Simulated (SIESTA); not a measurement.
# Te2Pd (Merenskyite) under changes of volume

One of the cells (24.111 Å³/atom); the others are scaled copies at fixed shape and fractional positions:

```
CELL_PARAMETERS angstrom
4.03650 0.00000 0.00000
-2.01825 3.49571 0.00000
0.00000 0.00000 5.12620
ATOMIC_POSITIONS crystal
Te 0.66667 0.33333 0.75000
Te 0.33333 0.66667 0.25000
Pd 0.00000 0.00000 0.00000
```

| Quantity | Value |
| --- | --- |
| Program | SIESTA 5.4.2 |
| Functional | PBE |
| Potentials or basis | SG15 1.2 (PBE files) or PseudoDojo by element |
| Basis | DZP (energy shift 0.002 Ry) |
| Grid cutoff | 800 Ry |
| Energy shift | 0.002 Ry |
| k mesh | 8 × 8 × 5 |
| Occupations | fermi-dirac, width 0.05 eV |
| Spin | no spin polarisation |

```csv
volume (Å³/atom),energy over the lowest point (meV/atom),pressure (GPa),largest force (eV/Å)
22.664,215.22,20.3,2.276
23.147,159.05,17.1,1.980
23.629,112.14,14.1,1.710
24.111,73.51,11.5,1.464
24.593,42.42,9.2,1.232
25.075,?,?,?
25.558,0.00,5.1,0.827
```

What does the run at 25.075 Å³/atom give?

Energy over the lowest point 18.19 meV/atom; pressure 7.0 GPa; largest force 1.019 eV/Å.

Worked out: A Birch-Murnaghan fit of order 3 (a polynomial in V^(-2/3)) to the other rows has no minimum within the range. It gives 18.13 meV/atom at 25.075 Å³/atom, against the run's 18.19, and -dE/dV = 7.0 GPa, against 7.0.

Energies are extrapolated to zero smearing.

Caveats: semicore shells carry a single zeta, which can move pressures by several GPa and volumes by a few percent; the cell's inner coordinates are idealised or old, which leaves forces on the atoms; the basis of atomic orbitals isn't converged, which shifts pressures, moduli and gaps.

Cost: 7 timed runs behind this (PBE single point; inputs of 3 atoms) took 56 to 62 s of wall time each (median 58 s), on one thread of Arm Neoverse V1. Launch command of the longest: `siesta Te2Pd.fdf > Te2Pd.out 2>&1`. The hosts were shared with other jobs, which can slow a run.
